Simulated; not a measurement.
A Zr8S7 cell: a crystal with S atoms taken out, relaxed.

```yaml
crystal:
  lattice:
    - [-5.16450, 0.01176, 5.15789]
    - [-5.15247, -5.22015, 0.00057]
    - [-0.00045, -5.22022, 5.14596]
  atoms:
    - { symbol: Zr, position: [0.47630, 0.00255, 0.00275] }
    - { symbol: Zr, position: [0.47318, 0.52166, 0.00651] }
    - { symbol: Zr, position: [0.47252, 0.00710, 0.52103] }
    - { symbol: Zr, position: [0.56540, 0.47285, 0.47004] }
    - { symbol: Zr, position: [0.06140, 0.97357, 0.97043] }
    - { symbol: Zr, position: [0.98247, 0.49806, 0.02836] }
    - { symbol: Zr, position: [0.98292, 0.02869, 0.49774] }
    - { symbol: Zr, position: [0.98173, 0.49852, 0.49889] }
    - { symbol: S, position: [0.24761, 0.73821, 0.28169] }
    - { symbol: S, position: [0.25956, 0.72593, 0.72588] }
    - { symbol: S, position: [0.24882, 0.28306, 0.73691] }
    - { symbol: S, position: [0.74594, 0.78494, 0.23696] }
    - { symbol: S, position: [0.75642, 0.22683, 0.22667] }
    - { symbol: S, position: [0.74729, 0.75228, 0.75138] }
    - { symbol: S, position: [0.74462, 0.23829, 0.78372] }
```

Method: DFT PBE, scalar-relativistic, plane waves, PAW.

Plane waves to 420 eV, a k mesh through Γ of 6×6×6 on the computed 15-atom cell and Gaussian smearing (0.10 eV); no spin polarisation.

Question: Describe its local order.

Answer: Counting as bonded all pairs within 1.2 times the summed covalent radii, but none from a metal cation to another cation:

| atom → neighbour | mean count | mean length (Å) | spread (Å) |
| --- | --- | --- | --- |
| S → Zr | 6.00 | 2.62 | 0.03 |
| Zr → S | 5.25 | 2.62 | 0.03 |

Angles between all pairs of such bonds at an atom (mean ± spread): 105 ± 31° at S, 104 ± 31° at Zr.

Question: Does it have a gap?

Answer: It has no gap on the mesh. Levels at Γ next to the Fermi level (eV from it): -2.71, -2.68, -1.93, -0.89, -0.77, -0.53, 0.18, 0.27, 0.56, 0.84, 0.89, 0.97. It lies 1.36 eV/atom below the elements' standard states (static lattices, no corrections for gases).

Cost: 2 runs of about 3.2 core-minutes in all (earlier runs that led there not counted), on AMD EPYC 9R45 (Zen 5) (shared hosts).